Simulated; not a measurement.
Migration of Li in SiC

Method: DFT PBE, scalar-relativistic, plane waves, PAW. Run with 420 eV cutoff, 2×2×2 k-mesh, Gaussian smearing of 0.02 eV, no spin polarisation.

In a supercell of 32 host sites, interstitial Li hops to an equivalent place, moving 3.09 Å between the relaxed ends. Climbing-image nudged elastic band at fixed cell with images 0 (start) to 6 (end), the path measured over all atoms, converged to 0.05 eV/Å; the order of the saddle wasn't checked, and the small cell leaves errors of about a tenth of an eV.

Start:

```xyz
33
Lattice="3.0941 -5.3592 0.0000 -6.1882 0.0000 0.0000 0.0000 0.0000 -10.1293" Properties=species:S:1:pos:R:3 pbc="T T T"
Si    0.0000   -1.7864   -0.6337
Si    1.4941   -4.4965   -0.5621
Si   -3.0941   -1.7253   -0.5620
Si   -1.4941   -4.4965   -0.5621
Si   -1.5484   -0.8924   -5.6990
Si    0.0000   -3.5743   -5.6990
Si   -4.6398   -0.8924   -5.6990
Si   -3.0941   -3.5728   -5.6981
Si   -1.5096   -2.6579   -3.2072
Si    0.0000   -5.3592   -3.1634
Si   -4.6787   -2.6579   -3.2072
Si   -3.0941   -5.4024   -3.2072
Si   -1.5513   -2.6820   -8.2175
Si    0.0000   -5.3592   -8.1718
Si   -4.6369   -2.6820   -8.2175
Si   -3.0941   -5.3543   -8.2175
C     0.0000   -1.7864   -2.5378
C     1.5424   -4.4687   -2.5193
C    -3.0941   -1.7810   -2.5193
C    -1.5424   -4.4687   -2.5193
C    -1.5432   -0.8954   -7.5948
C     0.0000   -3.5684   -7.5948
C    -4.6450   -0.8954   -7.5948
C    -3.0941   -3.5728   -7.5970
C     0.0000   -0.0009   -5.0758
C     1.5463   -2.6791   -5.0758
C    -3.0941    0.0000   -5.0572
C    -1.5463   -2.6791   -5.0758
C     0.0000    0.0032  -10.1296
C     1.5498   -2.6812  -10.1296
C    -3.0941    0.0000  -10.0611
C    -1.5498   -2.6812  -10.1296
Li   -3.0941   -3.5728   -1.7977
```

Atom 33 jumps to (-4.641, -0.893, -1.798) Å.

Task: Give the energy along the band and the structure at its top.

Result:
| image | path (Å) | E − E(0) (eV) | Li x (Å) | Li y (Å) | Li z (Å) | force on Li (eV/Å) |
| --- | --- | --- | --- | --- | --- | --- |
| 0 | 0.00 | 0.000 | -3.094 | -3.573 | -1.798 | 0.00 |
| 1 | 0.70 | 0.995 | -3.641 | -3.248 | -1.661 | 1.97 |
| 2 | 1.41 | 1.867 | -4.225 | -2.901 | -1.607 | 0.00 |
| 3 | 2.01 | 1.740 | -4.666 | -2.585 | -1.609 | 0.34 |
| 4 | 2.62 | 1.790 | -4.631 | -2.015 | -1.616 | 0.74 |
| 5 | 3.22 | 0.784 | -4.635 | -1.433 | -1.674 | 2.04 |
| 6 | 3.82 | 0.000 | -4.641 | -0.893 | -1.798 | 0.00 |

Barrier 1.87 eV. Image 2:
```xyz
33
Lattice="3.0941 -5.3592 0.0000 -6.1882 0.0000 0.0000 0.0000 0.0000 -10.1293" Properties=species:S:1:pos:R:3 pbc="T T T"
Si    0.0338   -1.7878   -0.6000
Si    1.5546   -4.5988   -0.5456
Si   -2.9592   -1.6992   -0.5463
Si   -1.5481   -4.4474   -0.6073
Si   -1.5383   -0.8803   -5.6961
Si   -0.0070   -3.5789   -5.7161
Si   -4.6237   -0.8570   -5.7162
Si   -3.0587   -3.5751   -5.7255
Si   -1.5366   -2.6699   -3.1542
Si   -0.0073   -5.3371   -3.1631
Si   -4.7037   -2.6263   -3.4209
Si   -3.0816   -5.3461   -3.1542
Si   -1.5109   -2.6810   -8.2174
Si    0.0115   -5.3477   -8.1892
Si   -4.6123   -2.6782   -8.1865
Si   -3.0592   -5.3627   -8.2174
C     0.0292   -1.7852   -2.5414
C     1.5437   -4.4541   -2.5503
C    -3.0904   -1.7623   -2.5502
C    -1.5473   -4.4479   -2.5135
C    -1.5244   -0.8882   -7.5977
C     0.0232   -3.5699   -7.5944
C    -4.6164   -0.8876   -7.5944
C    -3.0561   -3.5767   -7.6080
C     0.0130    0.0112   -5.0582
C     1.5598   -2.6687   -5.2016
C    -3.0821    0.0111   -5.0619
C    -1.5346   -2.6694   -5.0582
C     0.0387   -0.0232  -10.1074
C     1.6000   -2.6920  -10.0516
C    -3.1080    0.0261  -10.0745
C    -1.4919   -2.6746  -10.1074
Li   -4.2254   -2.9014   -1.6068
```

Cost: 1 run of about 12 core-minutes, on Intel Xeon Platinum 8488C (Sapphire Rapids) (shared hosts).